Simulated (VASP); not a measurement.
# HBr (Cmc2_1) in VASP: notebook, part 2 of 2

VASP 6.6.1. Earlier steps stand in the parts before.

## 4. Single point, PBEsol

INCAR reads:

```
SYSTEM = HBr
ALGO = Fast
EDIFF = 1E-7
ENCUT = 520
GGA = PS
ISIF = 2
ISMEAR = 0
LASPH = .True.
LCHARG = .False.
LREAL = .False.
LWAVE = .False.
NBANDS = 16
NELM = 100
PREC = Accurate
SIGMA = 0.05
```

KPOINTS reads:

```
k-points
0
Gamma
  6 6 6
  0 0 0
```

POSCAR reads:

```
HBr
1.0
    3.0600000000     -2.7200000000      0.0000000000
    3.0600000000      2.7200000000      0.0000000000
    0.0000000000      0.0000000000      5.6140000000
H Br
2 2
Direct
    0.9250000000      0.0750000000      0.8210000000
    0.0750000000      0.9250000000      0.3210000000
    0.7500000000      0.2500000000      0.0000000000
    0.2500000000      0.7500000000      0.5000000000
```

Potentials or basis: VASP PAW PBE potentials, release 64 (H, Br).

Launch:

```bash
$ cat potpaw_PBE.64/H/POTCAR potpaw_PBE.64/Br/POTCAR > POTCAR
$ mpirun -np 1 vasp_std > vasp.out
```

OUTCAR:

```text
SYSTEM = HBr
   EDIFF = 1E-7
   ENCUT = 520
   GGA = PS
   ISIF = 2
   ISMEAR = 0
   LASPH = .True.
   LREAL = .False.
   NELM = 100
   PREC = Accurate

 ion  position               nearest neighbor table
   1  0.925  0.075  0.821-   3 1.38
   2  0.075  0.925  0.321-   4 1.38
   3  0.750  0.250  0.000-   1 1.38
   4  0.250  0.750  0.500-   2 1.38

  LATTYP: Found a base centered orthorhombic cell.
 ALAT       =     5.4400000000
 B/A-ratio  =     1.1250000000
 C/A-ratio  =     1.0319852941

  Lattice vectors:

 A1 = (  -3.0600000000,  -2.7200000000,   0.0000000000)
 A2 = (   3.0600000000,  -2.7200000000,   0.0000000000)
 A3 = (   0.0000000000,   0.0000000000,   5.6140000000)

Analysis of symmetry for initial positions (statically):
=====================================================================
 Subroutine PRICEL returns:
 Original cell was already a primitive cell.

 Routine SETGRP: Setting up the symmetry group for a
 base centered orthorhombic supercell.

 Subroutine GETGRP returns: Found  4 space group operations
 (whereof  2 operations were pure point group operations)
 out of a pool of  8 trial point group operations.

The static configuration has the point symmetry C_1h.
 The point group associated with its full space group is C_2v.

Analysis of symmetry for dynamics (positions and initial velocities):
=====================================================================
 Subroutine PRICEL returns:
 Original cell was already a primitive cell.

 Routine SETGRP: Setting up the symmetry group for a
 base centered orthorhombic supercell.

 Subroutine GETGRP returns: Found  4 space group operations
 (whereof  2 operations were pure point group operations)
 out of a pool of  8 trial point group operations.

The dynamic configuration has the point symmetry C_1h.
 The point group associated with its full space group is C_2v.

 Subroutine INISYM returns: Found  4 space group operations
 (whereof  2 operations are pure point group operations),
 and found     1 'primitive' translations

----------------------------------------------------------------------------------------

                                     Primitive cell

  volume of cell :      93.4529

  direct lattice vectors                    reciprocal lattice vectors
     3.060000000 -2.720000000  0.000000000     0.163398693 -0.183823529  0.000000000
     3.060000000  2.720000000  0.000000000     0.163398693  0.183823529  0.000000000
     0.000000000  0.000000000  5.614000000     0.000000000  0.000000000  0.178126113

  length of vectors
     4.094142157  4.094142157  5.614000000     0.245947602  0.245947602  0.178126113

  position of ions in fractional coordinates (direct lattice)
     0.925000000  0.075000000  0.821000000
     0.075000000  0.925000000  0.321000000
     0.750000000  0.250000000  0.000000000
     0.250000000  0.750000000  0.500000000

  ion indices of the primitive-cell ions
   primitive index   ion index
                 1           1
                 2           2
                 3           3
                 4           4

----------------------------------------------------------------------------------------
[... 28 lines left out ...]
  0.166667 -0.000000  0.000000      4.000000
  0.333333 -0.000000  0.000000      4.000000
  0.500000  0.000000  0.000000      2.000000
  0.166667  0.166667  0.000000      2.000000
  0.333333  0.166667  0.000000      4.000000
[... 16 lines left out ...]
  0.333333  0.333333  0.166667      4.000000
  0.500000  0.333333  0.166667      8.000000
 [... further k-points ...]
   k-points           NKPTS =     52   k-points in BZ     NKDIM =     52   number of bands    NBANDS=     16
   number of dos      NEDOS =    301   number of ions     NIONS =      4
   total plane-waves  NPLWV =  37800
   dimension x,y,z NGX =    30 NGY =   30 NGZ =   42
   dimension x,y,z NGXF=    60 NGYF=   60 NGZF=   84
   ions per type =               2   2
   NGX,Y,Z   is equivalent  to a cutoff of  12.18, 12.18, 12.44 a.u.
   NGXF,Y,Z  is equivalent  to a cutoff of  24.36, 24.36, 24.87 a.u.
 SYSTEM =  HBr
   PREC   = accura    normal or accurate (medium, high low for compatibility)
   ISTART =      0    job   : 0-new  1-cont  2-samecut
   ICHARG =      2    charge: 1-file 2-atom 10-const
   ISPIN  =      1    spin polarized calculation?
   LNONCOLLINEAR =      F non collinear calculations
   LSORBIT =      F    spin-orbit coupling
   LASPH  =      T    aspherical Exc in radial PAW
   ENCUT  =  520.0 eV  38.22 Ry    6.18 a.u.   7.61  7.61 10.44*2*pi/ulx,y,z
   NELM   =    100;   NELMIN=  2; NELMDL= -5     # of ELM steps
   EDIFF  = 0.1E-06   stopping-criterion for ELM
   LREAL  =      F    real-space projection
   EDIFFG = 0.1E-05   stopping-criterion for IOM
   NSW    =      0    number of steps for IOM
   IBRION =     -1    ionic relax: 0-MD 1-quasi-New 2-CG
   NFREE  =      0    steps in history (QN), initial steepest desc. (CG)
   ISIF   =      2    stress and relaxation
   ISYM   =      2    0-nonsym 1-usesym 2-fastsym
   POTIM  = 0.5000    time-step for ionic-motion
   TEBEG  =    0.0;   TEEND  =   0.0 temperature during run
   PSTRESS=    0.0 pullay stress
   NELECT =      16.0000    total number of electrons
   NUPDOWN=      -1.0000    fix difference up-down
   EMIN   =  10.00;   EMAX   =-10.00  energy-range for DOS
   EFERMI =   0.00;   METHOD = LEGACY
   ISMEAR =     0;   SIGMA  =   0.05  broadening in eV -4-tet -1-fermi 0-gaus
   EFERMI_NEDOS =   21; number of points for ismear=-14 and -15
   IALGO  =     68    algorithm
   IMIX   =      4    mixing-type and parameters
     AMIX     =   0.40;   BMIX     =  1.00
     AMIX_MAG =   1.60;   BMIX_MAG =  1.00
  volume/ion in A,a.u.               =      23.36       157.66
  Fermi-wavevector in a.u.,A,eV,Ry     =   0.909042  1.717840 11.243273  0.826357
  Thomas-Fermi vector in A             =   2.033040
   LORBIT       =      0    0 simple, 1 ext, 2 COOP (PROOUT), +10 PAW based schemes
   GGA     = PS    functional components
   LHFCALC =     F    Hartree Fock is set to
   AEXX    =    0.0000 exact exchange contribution
   IVDW    =     0    specifies the selected vdW correction
   LEPSILON=     F    determine dielectric tensor
   LRPA    =     F    only Hartree local field effects (RPA)
 non-spin polarized calculation
 RMM-DIIS sequential band-by-band and
 Gauss-broadening in eV      SIGMA  =   0.05
  energy-cutoff  :      520.00
  volume of cell :       93.45
 maximum number of plane-waves:      2529
   NGX = 15   NGY = 15   NGZ = 21

 number of electron      15.9999996 magnetization

 Free energy of the ion-electron system (eV)
  ---------------------------------------------------
  ext. energy  EPLUGINS =         0.00000000
  ---------------------------------------------------
  free energy    TOTEN  =       -11.09040557 eV

  energy without entropy =      -11.09040557  energy(sigma->0) =      -11.09040557

 E-fermi :  -1.8072     XC(G=0):  -7.2653

 val. band max:       -2.0476701971   @ k =   0.0000   0.0000   0.0000
 cond. band min:       2.5694730118   @ k =   0.0000   0.0000   0.0000
 fundamental gap:      4.6171432088
 Fermi energy:        -1.8071634888

 k-point     1 :       0.0000    0.0000    0.0000
  band No.  band energies     occupation
      1     -16.3746      2.00000
      2     -15.8249      2.00000
      3      -6.9333      2.00000
      4      -6.1419      2.00000
      5      -2.7098      2.00000
      6      -2.5693      2.00000
[... 433 lines left out ...]
      3      -6.7037      2.00000
      4      -6.4978      2.00000
      5      -3.7754      2.00000
      6      -3.1823      2.00000
[... 8 lines left out ...]
     15       9.9490      0.00000
     16      11.0615      0.00000

 [... further k-points ...]

------------------------ aborting loop because EDIFF is reached ----------------------------------------

  FORCE on cell =-STRESS in cart. coord.  units (eV):
  Direction    XX          YY          ZZ          XY          YZ          ZX
  --------------------------------------------------------------------------------------
  -------------------------------------------------------------------------------------
  Total        0.1068289      2.1934777      2.3976531      0.0000000      0.0000000      0.0000000
  in kB        1.8314980     37.6054744     41.1059028      0.0000000      0.0000000      0.0000000
  external PRESSURE =      26.8476251 kB  Pullay stress =       0.0000000 kB

 VOLUME and BASIS-vectors are now :
 -----------------------------------------------------------------------------
  energy-cutoff  :      520.00
  volume of cell :       93.45
      direct lattice vectors                 reciprocal lattice vectors
     3.060000000 -2.720000000  0.000000000     0.163398693 -0.183823529  0.000000000
     3.060000000  2.720000000  0.000000000     0.163398693  0.183823529  0.000000000
     0.000000000  0.000000000  5.614000000     0.000000000  0.000000000  0.178126113

 POSITION                                       TOTAL-FORCE (eV/Angst)
 -----------------------------------------------------------------------------------
      3.06000     -2.31200      4.60909         0.000000     -1.264972     -1.318784
      3.06000      2.31200      1.80209         0.000000      1.264972     -1.318784
      3.06000     -1.36000      0.00000         0.000000      1.201610      1.318784
      3.06000      1.36000      2.80700         0.000000     -1.201610      1.318784
 -----------------------------------------------------------------------------------
    total drift:                               -0.000000      0.000000     -0.000198

  FREE ENERGIE OF THE ION-ELECTRON SYSTEM (eV)
  ---------------------------------------------------
  free  energy   TOTEN  =       -11.0904055745 eV

  energy  without entropy=      -11.0904055745  energy(sigma->0) =      -11.09040557
```

OSZICAR:

```text
N       E                     dE             d eps       ncg     rms          rms(c)
DAV:   1     0.818805586431E+02    0.81881E+02   -0.61443E+03  1664   0.807E+02
DAV:   2    -0.476019824194E+01   -0.86641E+02   -0.80913E+02  2408   0.146E+02
DAV:   3    -0.112159634585E+02   -0.64558E+01   -0.64374E+01  2120   0.453E+01
DAV:   4    -0.112707093790E+02   -0.54746E-01   -0.54742E-01  2048   0.505E+00
DAV:   5    -0.112711334066E+02   -0.42403E-03   -0.42402E-03  2160   0.447E-01    0.954E+00
RMM:   6    -0.111274323226E+02    0.14370E+00   -0.96929E-02  1664   0.143E+00    0.539E+00
RMM:   7    -0.110906878995E+02    0.36744E-01   -0.14070E-01  1752   0.187E+00    0.456E-01
RMM:   8    -0.110902881711E+02    0.39973E-03   -0.10848E-02  1696   0.620E-01    0.691E-02
RMM:   9    -0.110903250971E+02   -0.36926E-04   -0.87938E-04  2174   0.218E-01    0.383E-02
RMM:  10    -0.110903931821E+02   -0.68085E-04   -0.18361E-04  2048   0.967E-02    0.193E-02
RMM:  11    -0.110904048182E+02   -0.11636E-04   -0.35279E-05  1937   0.429E-02    0.114E-02
RMM:  12    -0.110904053686E+02   -0.55047E-06   -0.48887E-06  2128   0.166E-02    0.382E-03
RMM:  13    -0.110904055680E+02   -0.19936E-06   -0.11597E-06  2090   0.785E-03    0.578E-04
RMM:  14    -0.110904055745E+02   -0.64877E-08   -0.22617E-07  1805   0.356E-03
   1 F= -.11090406E+02 E0= -.11090406E+02  d E =-.116936E-13
```

stdout:

```text
POSCAR found type information on POSCAR H Br
 POSCAR found :  2 types and       4 ions
 scaLAPACK will be used
 -----------------------------------------------------------------------------
|                                                                             |
|                                                                             |
|     You enforced a specific xc type in the INCAR file but a different       |
|     I HOPE YOU KNOW WHAT YOU ARE DOING!                                     |
|                                                                             |
 -----------------------------------------------------------------------------

 LDA part: xc-table for (Slater+PW92), standard interpolation
 POSCAR, INCAR and KPOINTS ok, starting setup
 FFT: planning ... GRIDC
 FFT: planning ... GRID_SOFT
 FFT: planning ... GRID
 WAVECAR not read
 entering main loop
```

Wall time 48 s (1 thread of AMD EPYC 7R13 (Zen 3), shared host); peak memory 0.19 GiB.

Results:

```yaml
Free_energy: -11.0904 eV
Pressure: 2.7 GPa
Largest_force: 1.827 eV/Å
Band_gap_on_the_k_mesh: 4.62 eV, direct
```

Forces in eV/Å, atoms in the order of the input:
```
H    0.000 -1.265 -1.319
H    0.000  1.265 -1.319
Br   0.000  1.202  1.319
Br   0.000 -1.202  1.319
```

Caveat: the PAW data sets were made with another functional, which shifts forces and pressure a little. Expect the measured gap to be larger: semilocal functionals such as PBEsol lack the derivative discontinuity.
